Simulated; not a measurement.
Theory: DFT PBE, scalar-relativistic, plane waves, PAW. Settings: cutoff 420 eV, Γ-centred meshes no coarser than 0.19 Å⁻¹ for metals and 0.3 Å⁻¹ for insulators (2π included), Gaussian smearing.

All energies are static (0 K, no zero-point motion). Only the structures computed here compete, so a lower one can exist. For metals, differences of a few meV/atom aren't resolved. Magnetic atoms first started from parallel or listed moments, and other orders weren't tried. A dash marks a run without spin. The functional can misorder magnetic and non-magnetic phases.

(1) Which of these relaxed structures of Fe2Mo is the lowest in energy?
A.

```xyz
12
Lattice="4.6666 0.0000 0.0000 -2.3333 4.0414 0.0000 0.0000 0.0000 7.7831" Properties=species:S:1:pos:R:3 pbc="T T T"
Fe   -1.1388    3.3517    1.9458
Fe    0.0000    1.3793    1.9458
Fe    1.1388    3.3517    1.9458
Fe    3.4721    0.6896    5.8373
Fe    2.3333    2.6621    5.8373
Fe    1.1945    0.6896    5.8373
Mo    0.0000    2.6942    7.2418
Mo    2.3333    1.3471    0.5412
Mo    2.3333    1.3471    3.3503
Mo    0.0000    2.6942    4.4328
Fe    0.0000    0.0000    3.8915
Fe    0.0000    0.0000    0.0000
```

B.

```xyz
3
Lattice="0.0000 2.7930 2.7930 2.7930 0.0000 2.7930 2.7930 2.7930 0.0000" Properties=species:S:1:pos:R:3 pbc="T T T"
Fe    4.1895    4.1895    4.1895
Fe    1.3965    1.3965    1.3965
Mo    0.0000    0.0000    0.0000
```

C.

```xyz
3
Lattice="0.0000 2.7823 2.7823 2.7823 0.0000 2.7823 2.7823 2.7823 0.0000" Properties=species:S:1:pos:R:3 pbc="T T T"
Fe    1.3911    1.3911    1.3911
Fe    4.1734    4.1734    4.1734
Mo    0.0000    0.0000    0.0000
```

Results:

(1) A. The P6_3/mmc (No. 194) one; the nearest of the others lies 802 meV/atom higher.

Time and hardware: 6 of the runs behind this (PBE cell relaxation) took 2.9 s to 9.8 min of wall time each (median 26 s), on 1 to 4 threads of various Arm Neoverse and Intel Xeon processors (where recorded). Launch command of the longest: `dft run input.yaml --threads 1 --pin off --max-ram 2560MiB --backend cpu --events-out ev --progress --plain --runs-dir out`. Some hosts were shared, so the times are rough. The program was a development build.
